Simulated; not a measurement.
# HfS2 (P-3m1): the listed cell

Aim: the state of HfS2 (P-3m1) with the cell held as listed.

Method: DFT PBE, scalar-relativistic, plane waves, PAW.

The runs add the D3(BJ) dispersion term to the functional named.

1 further run of the same task is left out (set aside as unsound or not needed).

## Step 1: The structure to begin with

The structure is trigonal, space group P-3m1 (No. 164). The conventional cell has a = 3.640 Å, b = 3.640 Å, c = 6.056 Å, α = 90.00°, β = 90.00°, γ = 120.00°. Hf (site symmetry -3m) has 6 S at 2.54 Å as nearest neighbours. Around S (site symmetry 3m) lie 3 Hf at 2.54 Å.

As a file:

```cif
data_structure
_symmetry_space_group_name_H-M 'P-3m1'
_symmetry_Int_Tables_number 164
_cell_length_a 3.6397
_cell_length_b 3.6397
_cell_length_c 6.0556
_cell_angle_alpha 90.000
_cell_angle_beta 90.000
_cell_angle_gamma 120.000
_cell_volume 69.47
loop_
_atom_site_label
_atom_site_type_symbol
_atom_site_symmetry_multiplicity
_atom_site_Wyckoff_symbol
_atom_site_fract_x
_atom_site_fract_y
_atom_site_fract_z
_atom_site_occupancy
Hf1 Hf 1 a 0.00000 0.00000 0.00000 1
S1 S 2 d 0.66667 0.33333 0.76395 1
```

## Step 2: The listed cell

Contents of input.yaml:

```yaml
crystal:
  lattice:
    - [3.63966418, 0.0, 0.0]
    - [-1.81983209, 3.1520416411, 0.0]
    - [0.0, 0.0, 6.05556247]
  atoms:
    - { symbol: Hf, position: [0.0, 0.0, 0.0] }
    - { symbol: S, position: [0.66666667, 0.33333333, 0.76395205] }
    - { symbol: S, position: [0.33333333, 0.66666667, 0.23604795] }
basis:
  ecutwfc: 420
  ecutrho_ratio: 4
kpoints:
  mp_grid: { grid: [8, 8, 4] }
hamiltonian:
  xc: pbe
  dispersion: d3bj
scf:
  occupations: { method: gaussian, width: 0.05 }
output:
  forces: true
  stress: true
  eigenvalues: true
relax:
  f_tol: 0.01
  max_steps: 40
  cell: { stress_tol: 0.1, fix: [volume] }
```

On the command line:

```console
dft run input.yaml --threads 4 --pin off --max-ram 10240MiB --backend cpu --events-out ev --progress --plain --runs-dir out
```

Before running it: what results should come out? Wanted: volume; pressure; conventional cell; gap on the mesh.

As calculated:

```
         quantity                                                                       value
           volume                                                              23.157 Å³/atom
         pressure                                                                   -1.45 GPa
conventional cell  a = 3.636 Å, b = 3.636 Å, c = 6.069 Å, α = 90.00°, β = 90.00°, γ = 120.00°
  gap on the mesh                                                                     1.14 eV
```

What this shows: Held at the listed cell, this level shows -1.5 GPa, so it wants a smaller volume. Spin–orbit coupling is left out, though the cell holds Hf; in elements this heavy it can shift levels and gaps by tenths of an eV.

These are semilocal Kohn-Sham gaps, which aren't the measured quantity. Such gaps usually fall short of the measured ones.

**Sources of the measured values.**

HfS₂, 1T phase (P-3m1): measured values for comparison with calculation

The lattice constants are a = 3.63 Å and c = 5.86 Å for the bulk crystal, quoted from earlier experiment [1, 2]. They suit a check of the relaxed one-layer cell, where c mainly tests the treatment of interlayer dispersion forces.

For the fundamental gap, which is indirect, the quoted experimental values are 1.96, 1.87 and 1.80 eV [1, 2]. This spread of 0.16 eV limits how finely a computed gap can be judged.

The absorption edge of bulk-like flakes moves by −5.13 meV/kbar under hydrostatic pressure at room temperature [1, 2]. The edge was found by extrapolating the squared absorption to zero, and the slope comes from a linear fit. With the help of calculations, the edge is attributed to the direct transition at Γ [1, 2]. The coefficient should therefore be set beside the computed shift of that transition, not that of the indirect gap.

Raman scattering on bulk crystals grown by vapour transport gives linear pressure coefficients of 2.14 cm⁻¹/GPa for the Eg mode, below the first pressure-driven transition, and 4.36 cm⁻¹/GPa for A1g, both at room temperature [3]. Calculated slopes are best taken from 1T cells relaxed at each pressure.

A refractive index of about 2.5 across the measured visible range was derived from the reflectance of a thick flake [4]. It is a single rough value for the whole range, and the reflectance of about 5.6% quoted with it does not match such an index, so it should not be used to judge a calculation.

Sources

[1] "Stress-Tuned Optical Transitions in Layered 1T-MX2 (M= Hf, Zr, Sn; X= S, Se) Crystals" (2022, arXiv:2210.12074)
[2] "Stress-Tuned Optical Transitions in Layered 1T-MX2 (M=Hf, Zr, Sn; X=S, Se) Crystals" (2022, doi:10.3390/nano12193433)
[3] "Pressure-driven phase transitions in bulk HfS$_2$" (2021, arXiv:2110.10991)
[4] "Strain-engineered inverse charge-funnelling in layered semiconductors" (2018, arXiv:1801.09434)

Timing: the PBE+D3(BJ) fixed-volume relaxation behind this (3 atoms in its input) took 2.8 s (wall time) on 4 threads of Intel Xeon Platinum 8488C (Sapphire Rapids), with a peak memory of 0.49 GiB. The host was shared, and the program was a development build.
